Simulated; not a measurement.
# TaSeS (P3m1): a series of runs

Runs on TaSeS. Level: LDA. Tasks: single point, equation of state.

Program: an electronic-structure code. These are calculated values, not measurements. Logs are shortened: lines on timing, memory, paths and dates and some standing lists are left out, and cuts for length are marked.

## 1. The structure

It takes space group P3m1 (No. 156, trigonal). The conventional cell has a = 3.433 Å, b = 3.433 Å, c = 6.400 Å, α = 90.00°, β = 90.00°, γ = 120.00°. Ta (site symmetry 3m) has 3 S at 2.49 Å and 3 Se at 2.62 Å as nearest neighbours. Se (site symmetry 3m) is surrounded by 3 Ta at 2.62 Å. S (site symmetry 3m) is surrounded by 3 Ta at 2.49 Å.

The cell comes from a database or a generator and needn't be the stable form of this composition.

## 2. Single point, LDA, 20.47 Å³/atom (volume scaled by 0.94)

input.yaml reads:

```yaml
crystal:
  lattice:
    - [3.3632401885, 0.0, 0.0]
    - [-1.6816200943, 2.9126514423, 0.0]
    - [0.0, 0.0, 6.2693021165]
  atoms:
    - { symbol: Ta, position: [0.0, 0.0, 0.010597] }
    - { symbol: Se, position: [0.6666666667, 0.3333333333, 0.743908] }
    - { symbol: S, position: [0.3333333333, 0.6666666667, 0.245495] }
kpoints:
  mp_grid: { grid: [9, 9, 4] }
scf:
  occupations: { method: fermi_dirac, width: 0.05 }
hamiltonian:
  xc: lda
  pseudopotentials: { kind: all_electron, lapw: { basis_error: 0.002 } }
output:
  forces: true
  stress: true
  eigenvalues: true
```

Potentials or basis: all-electron LAPW, scalar-relativistic.

On the command line:

```sh
$ dft run input.yaml --threads 2 --pin off --max-ram 8192MiB --backend cpu --events-out ev --progress --plain --runs-dir out
```

What it wrote:

```text
Warning: RAYON_NUM_THREADS=2 ignored (pool sized by the plan → 2); use --threads N
LAPW: plane waves up to 8.596 Å⁻¹, error target 2.0e-3 eV per atom; small_component_spin mean_spin; S in spheres of 1.087 Å, 14 of its electrons in bands, Dirac shells []; Se in spheres of 1.213 Å, 24 of its electrons in bands, Dirac shells []; Ta in spheres of 1.350 Å, 43 of its electrons in bands, Dirac shells [] (how accurate: hamiltonian.pseudopotentials.lapw.basis_error, Limitations)
Engine: dft, aarch64-unknown-linux-gnu
Pseudopotentials: kind: all_electron
Pseudopotential: Ta, LAPW, valence charge 43, lapw/all_electron/scalar/gaussian/Ta, Koelling and Harmon's equation, gaussian nucleus
Pseudopotential: Se, LAPW, valence charge 24, lapw/all_electron/scalar/gaussian/Se, Koelling and Harmon's equation, gaussian nucleus
Pseudopotential: S, LAPW, valence charge 14, lapw/all_electron/scalar/gaussian/S, Koelling and Harmon's equation, gaussian nucleus
Functional definition: SPW92
  exchange = slater_x
  correlation = pw_c
Crystal: 3 atoms, lattice volume = 61.414 Å³
Basis set: ecut = 281.52780401366965 eV, 659 PW (Γ), exchange–correlation at level 2
Bands: 49, of which v1, the nominal top of the filled ones, is band 41 counted from 1 (40 counted from 0)
Symmetry: 6 space group operations
Space group: P3m1 (ITA 156), of the structure as read, at distance tolerance 3.9e-5 Å
k-points: 43 of 324 (time reversal used)
Non-local potential: Ta, projectors of the file, none
Non-local potential: Se, projectors of the file, none
Non-local potential: S, projectors of the file, none
Initial density: superposition of atomic densities (chi_scale 0.1, normalization cell, long waves kept (reshape's long-wave potential 0.28 eV rms))
Initial wavefunctions: plane waves of lowest kinetic energy (no species holds an atomic orbital)
Functional: x = slater, c = lda
iter 1 solved again at ethr=1.31e-3 eV; its pass at ethr=1.00e-1 eV (dr2=1.06e0 eV) is discarded
SCF iter   1: F=—  HF=-501193.142827 eV  |F-HF|=—  |Δ(HF+E_count)|=         —  Δρ=3.65e-2  dr2=1.06e0  ethr=1.31e-3  ⟨swp⟩=2.0  Hψ=13131  notcnv=0
preconditioner: auto → LDOS  [metal: Δε(μ)=0.019 eV  Ē_g=17.274 eV  σ=0.050 eV  W_gap=0.09  n_scr=22 (ndim 8)  ℏωp=26.4 eV  f_vac=0.160  D(μ)=1.71/eV (n_scr^D=10)  β→1.0]
SCF iter   2: F=—  HF=-501192.863410 eV  |F-HF|=—  |Δ(HF+E_count)|=   2.79e-1  Δρ=1.84e-2  dr2=2.85e-1  ethr=1.31e-3  ⟨swp⟩=3.0  Hψ=7027  notcnv=0
iter 3 solved again at ethr=3.38e-5 eV; its pass at ethr=3.52e-4 eV (dr2=2.74e-2 eV) is discarded
SCF iter   3: F=—  HF=-501192.726874 eV  |F-HF|=—  |Δ(HF+E_count)|=   1.37e-1  Δρ=5.66e-3  dr2=2.74e-2  ethr=3.38e-5  ⟨swp⟩=2.0  Hψ=11117  notcnv=0
SCF iter   4: F=—  HF=-501192.686022 eV  |F-HF|=—  |Δ(HF+E_count)|=   4.09e-2  Δρ=2.88e-3  dr2=6.67e-3  ethr=3.38e-5  ⟨swp⟩=2.0  Hψ=6114  notcnv=0
SCF iter   5: F=—  HF=-501192.681519 eV  |F-HF|=—  |Δ(HF+E_count)|=         —  Δρ=7.51e-4  dr2=4.69e-4  ethr=8.24e-6  ⟨swp⟩=2.6  Hψ=6157  notcnv=0
the basis was enlarged: its passes take 44.1 KiB over the memory plan, 2 of 2 planned eigensolver slots
SCF iter   6: F=—  HF=-501192.681376 eV  |F-HF|=—  |Δ(HF+E_count)|=   1.43e-4  Δρ=1.72e-4  dr2=3.19e-5  ethr=5.79e-7  ⟨swp⟩=2.0  Hψ=6112  notcnv=0
SCF iter   7: F=—  HF=-501192.681367 eV  |F-HF|=—  |Δ(HF+E_count)|=   9.22e-6  Δρ=5.00e-5  dr2=1.76e-6  ethr=3.94e-8  ⟨swp⟩=2.0  Hψ=6113  notcnv=0
SCF iter   8: F=—  HF=-501192.681366 eV  |F-HF|=—  |Δ(HF+E_count)|=   5.70e-7  Δρ=1.29e-5  dr2=1.32e-7  ethr=2.17e-9  ⟨swp⟩=2.0  Hψ=6112  notcnv=0
SCF iter   9: F=-501192.681366 eV  HF=-501192.681366 eV  |F-HF|=5.47e-9  |Δ(HF+E_count)|=   1.14e-7  Δρ=4.00e-6  dr2=8.42e-9  ethr=1.62e-10  ⟨swp⟩=2.0  Hψ=6114  notcnv=0
SCF 1 converged in 9 iterations: F = -501192.681366 eV  dr2 = 8.42e-9
SCF converged after 9 iterations
Free energy (F): -501192.681366 eV
Harris-Foulkes:  -501192.681366 eV  (|F-HF|=5.47e-9)
Internal energy: -501192.666141 eV  (E = F + TS)
E sigma→0 (E₀):  -501192.673754 eV
Entropy (-TS):   -0.015225 eV (-5.075 meV/atom)
Fermi energy:    13.234266 eV
--- Per-component energies (eV) ---
  E_band       = -7291.290235
  E_kinetic    = 551983.647487
  E_xc         = -11346.282461
  E_electrostatic = -1041830.031167  (all electrons and nuclei)
  E_smearing   = -0.015225  (= −TS)
  E_closure    = 0.000000  (closes the sum)
  E_atoms      = -501170.201907  (free atoms, spherical and without spin; not in F)
  Σ components = -501192.681366   (vs F -501192.681366, Δ=0.00e0)
  Basis errors (estimates in eV, not in F): energy 6.4e-4 per atom: plane waves 5.5e-4 (3.2e-4 summed), levels above the bands 4.5e-82, relativity 8.3e-9, radial functions 8.8e-5, core shells 8.6e-8; eigenvalues (radial functions only) 2.6e-6; not estimated: angular momenta, meshes, grids; target (lapw.basis_error) 2.0e-3; muffin-tin radii S 1.087 Å, Se 1.213 Å, Ta 1.350 Å
--- Forces (eV/Å), atoms counted from 1 ---
  atom   1  Ta    -0.00000000    -0.00000000    -0.01972419
  atom   2  Se     0.00000000     0.00000000    -0.29153769
  atom   3  S     -0.00000000     0.00000000     0.31125818
  max |Σ_I F_I| component: 3.70e-6 eV/Å
--- Stress (GPa, compression-positive) ---
       -0.107476      -0.000000      -0.000000
       -0.000000      -0.107476      -0.000000
       -0.000000      -0.000000       0.421899
  P = ⅓ Tr σ = 0.0690 GPa (0.690 kbar)
--- Band table (eV; the first three rows and the last of 43) ---
  k-point 0: bands = ["-381.8109", "-381.8109", "-381.7807", "-203.9008", "-203.9008", "-203.8729", "-203.8699", "-203.8699", "-193.8398", "-191.5799", "-137.2768", "-137.2768", "-137.2722", "-133.8838", "-133.8838", "-133.8661", "-55.3216", "-34.6509", "-34.6509", "-34.6382", "-34.6382", "-34.6308", "-21.8313", "-21.7859", "-21.7859", "-7.2259", "-7.1970", "-7.1816", "-7.1816", "-7.1680", "-7.1599", "-7.1599", "-1.7587", "-0.0290", "6.4220", "9.6089", "9.6089", "11.7780", "13.1574", "13.1574", "13.1956", "13.4260", "13.4260", "17.3353", "17.3353", "18.1014", "18.7685", "22.5252", "22.5252"]
  k-point 1: bands = ["-381.8109", "-381.8109", "-381.7807", "-203.9008", "-203.9008", "-203.8729", "-203.8699", "-203.8699", "-193.8398", "-191.5799", "-137.2768", "-137.2768", "-137.2722", "-133.8838", "-133.8838", "-133.8661", "-55.3216", "-34.6509", "-34.6509", "-34.6382", "-34.6382", "-34.6308", "-21.8313", "-21.7859", "-21.7859", "-7.2259", "-7.1970", "-7.1816", "-7.1816", "-7.1680", "-7.1599", "-7.1599", "-1.6626", "-0.2085", "6.8611", "9.6189", "9.6189", "10.6665", "13.1020", "13.1020", "13.4155", "13.4155", "13.8436", "17.4845", "17.4845", "18.4554", "19.1755", "22.6199", "22.6199"]
  k-point 2: bands = ["-381.8109", "-381.8109", "-381.7807", "-203.9008", "-203.9008", "-203.8729", "-203.8699", "-203.8699", "-193.8398", "-191.5799", "-137.2768", "-137.2768", "-137.2722", "-133.8838", "-133.8838", "-133.8661", "-55.3216", "-34.6509", "-34.6509", "-34.6382", "-34.6382", "-34.6308", "-21.8314", "-21.7859", "-21.7859", "-7.2260", "-7.1970", "-7.1816", "-7.1816", "-7.1680", "-7.1599", "-7.1599", "-1.5416", "-0.4080", "7.4833", "9.6291", "9.6291", "9.6804", "13.0481", "13.0481", "13.4057", "13.4057", "14.1647", "17.6391", "17.6391", "18.7497", "19.9486", "22.0294", "22.6878"]
  k-point 42: bands = ["-381.8109", "-381.8109", "-381.7807", "-203.9008", "-203.9008", "-203.8729", "-203.8699", "-203.8699", "-193.8398", "-191.5799", "-137.2768", "-137.2768", "-137.2722", "-133.8838", "-133.8838", "-133.8660", "-55.3078", "-34.6497", "-34.6493", "-34.6388", "-34.6383", "-34.6290", "-21.9855", "-21.9810", "-21.7650", "-7.2163", "-7.2056", "-7.1808", "-7.1800", "-7.1657", "-7.1656", "-7.1585", "0.3801", "0.4385", "7.8821", "7.9263", "8.0246", "9.5424", "9.8204", "9.8608", "14.4821", "14.5433", "14.7160", "18.1380", "18.3581", "20.3147", "20.8897", "20.9974", "21.3783"]
```

It took 23 s on 2 threads of Arm Neoverse V2, shared host; peak memory 0.46 GiB.

Results:

| Item | Value |
| --- | --- |
| Free energy | -501192.6814 eV |
| Pressure | 0.1 GPa |
| Largest force | 0.311 eV/Å |
| Band gap on the k mesh | none (metal or under the smearing width) |

## 3. Single point, LDA, 20.91 Å³/atom (volume scaled by 0.96)

input.yaml, as its differences from that of step 2:

```diff
@@ -2,5 +2,5 @@
   lattice:
-    - [3.3632401885, 0.0, 0.0]
-    - [-1.6816200943, 2.9126514423, 0.0]
-    - [0.0, 0.0, 6.2693021165]
+    - [3.3869257589, 0.0, 0.0]
+    - [-1.6934628795, 2.933163748, 0.0]
+    - [0.0, 0.0, 6.313453586]
   atoms:
```

Potentials or basis: all-electron LAPW, scalar-relativistic.

On the command line:

```sh
$ dft run input.yaml --threads 2 --pin off --max-ram 8192MiB --backend cpu --events-out ev --progress --plain --runs-dir out
```

It took 23 s on 2 threads of Arm Neoverse V2, shared host; peak memory 0.45 GiB.

The run converged. Its results:

```
Free energy            : -501192.6712 eV
Pressure               : -2.5 GPa
Largest force          : 0.037 eV/Å
Band gap on the k mesh : none (metal or under the smearing width)
```

## 4. Single point, LDA, 21.34 Å³/atom (volume scaled by 0.98)

input.yaml, as its differences from that of step 3:

```diff
@@ -2,5 +2,5 @@
   lattice:
-    - [3.3869257589, 0.0, 0.0]
-    - [-1.6934628795, 2.933163748, 0.0]
-    - [0.0, 0.0, 6.313453586]
+    - [3.4102846058, 0.0, 0.0]
+    - [-1.7051423029, 2.9533931028, 0.0]
+    - [0.0, 0.0, 6.3569960212]
   atoms:
```

On the command line:

```sh
$ dft run input.yaml --threads 2 --pin off --max-ram 8192MiB --backend cpu --events-out ev --progress --plain --runs-dir out
```

Run time: 23 s. Hardware: 2 threads of Arm Neoverse V2, shared host; peak memory 0.45 GiB.

The run converged. Its results:

```yaml
Free_energy: -501192.6413 eV
Pressure: -4.8 GPa
Largest_force: 0.341 eV/Å
Band_gap_on_the_k_mesh: none (metal or under the smearing width)
```

## 5. Single point, LDA, 21.78 Å³/atom

input.yaml, as its differences from that of step 4:

```diff
@@ -2,5 +2,5 @@
   lattice:
-    - [3.4102846058, 0.0, 0.0]
-    - [-1.7051423029, 2.9533931028, 0.0]
-    - [0.0, 0.0, 6.3569960212]
+    - [3.4333277683, 0.0, 0.0]
+    - [-1.7166638842, 2.9733490669, 0.0]
+    - [0.0, 0.0, 6.39995]
   atoms:
```

On the command line:

```sh
$ dft run input.yaml --threads 2 --pin off --max-ram 8192MiB --backend cpu --events-out ev --progress --plain --runs-dir out
```

It took 23 s on 2 threads of Arm Neoverse V2, shared host; peak memory 0.45 GiB.

The run converged. Its results:

```
Free energy            : -501192.5937 eV
Pressure               : -6.8 GPa
Largest force          : 0.622 eV/Å
Band gap on the k mesh : none (metal or under the smearing width)
```

## 6. Single point, LDA, 22.21 Å³/atom (volume scaled by 1.02)

input.yaml, as its differences from that of step 5:

```diff
@@ -2,5 +2,5 @@
   lattice:
-    - [3.4333277683, 0.0, 0.0]
-    - [-1.7166638842, 2.9733490669, 0.0]
-    - [0.0, 0.0, 6.39995]
+    - [3.4560657009, 0.0, 0.0]
+    - [-1.7280328505, 2.9930406942, 0.0]
+    - [0.0, 0.0, 6.44233501]
   atoms:
```

Potentials or basis: all-electron LAPW, scalar-relativistic.

On the command line:

```sh
$ dft run input.yaml --threads 2 --pin off --max-ram 8192MiB --backend cpu --events-out ev --progress --plain --runs-dir out
```

Wall time 21 s (2 threads of Arm Neoverse V2, shared host); peak memory 0.43 GiB.

It converged, with:

| Item | Value |
| --- | --- |
| Free energy | -501192.5301 eV |
| Pressure | -8.7 GPa |
| Largest force | 0.881 eV/Å |
| Band gap on the k mesh | none (metal or under the smearing width) |

## 7. Single point, LDA, 22.65 Å³/atom (volume scaled by 1.04)

input.yaml, as its differences from that of step 6:

```diff
@@ -2,5 +2,5 @@
   lattice:
-    - [3.4560657009, 0.0, 0.0]
-    - [-1.7280328505, 2.9930406942, 0.0]
-    - [0.0, 0.0, 6.44233501]
+    - [3.4785083149, 0.0, 0.0]
+    - [-1.7392541575, 3.012476568, 0.0]
+    - [0.0, 0.0, 6.4841695265]
   atoms:
```

On the command line:

```sh
$ dft run input.yaml --threads 2 --pin off --max-ram 8192MiB --backend cpu --events-out ev --progress --plain --runs-dir out
```

Wall time 21 s (2 threads of Arm Neoverse V2, shared host); peak memory 0.43 GiB.

The run converged. Its results:

| Quantity | Value |
| --- | --- |
| Free energy | -501192.4524 eV |
| Pressure | -10.3 GPa |
| Largest force | 1.122 eV/Å |
| Band gap on the k mesh | none (metal or under the smearing width) |

Caveat: forces of over 1 eV/Å show positions far from the minimum, so gaps and moduli don't describe the material at rest.

## 8. Single point, LDA, 23.08 Å³/atom (volume scaled by 1.06)

input.yaml, as its differences from that of step 7:

```diff
@@ -2,5 +2,5 @@
   lattice:
-    - [3.4785083149, 0.0, 0.0]
-    - [-1.7392541575, 3.012476568, 0.0]
-    - [0.0, 0.0, 6.4841695265]
+    - [3.5006650161, 0.0, 0.0]
+    - [-1.7503325081, 3.0316648341, 0.0]
+    - [0.0, 0.0, 6.5254710829]
   atoms:
```

On the command line:

```sh
$ dft run input.yaml --threads 2 --pin off --max-ram 8192MiB --backend cpu --events-out ev --progress --plain --runs-dir out
```

Run time: 19 s. Hardware: 2 threads of Arm Neoverse V2, shared host; peak memory 0.43 GiB.

Results (log left out):

- Free energy: -501192.3619 eV
- Pressure: -11.8 GPa
- Largest force: 1.344 eV/Å
- Band gap on the k mesh: none (metal or under the smearing width)

Caveat: forces of over 1 eV/Å show positions far from the minimum, so gaps and moduli don't describe the material at rest.

## 9. Equation of state, LDA

Potentials or basis: all-electron LAPW, scalar-relativistic.

No new run: the results of the series are fitted here.

What came out:

* Equilibrium volume: 20.48 Å³/atom (rough: see the caveat)
* Bulk modulus at fixed shape and positions: 127 GPa (rough)

Energy against volume, from the lowest point:
```tsv
volume (Å³/atom)	energy (meV/atom)
20.471	0.00
20.907	3.38
21.342	13.35
21.778	29.24
22.213	50.41
22.649	76.33
23.085	106.48
```

Caveat: the minimum lies near or beyond the end of the volumes run; the cell was scaled at fixed shape and fractional positions, which overstates the stiffness of a crystal with free parameters, most of all of layers and chains. The run has no spin-orbit coupling, so splittings on Ta are missing.
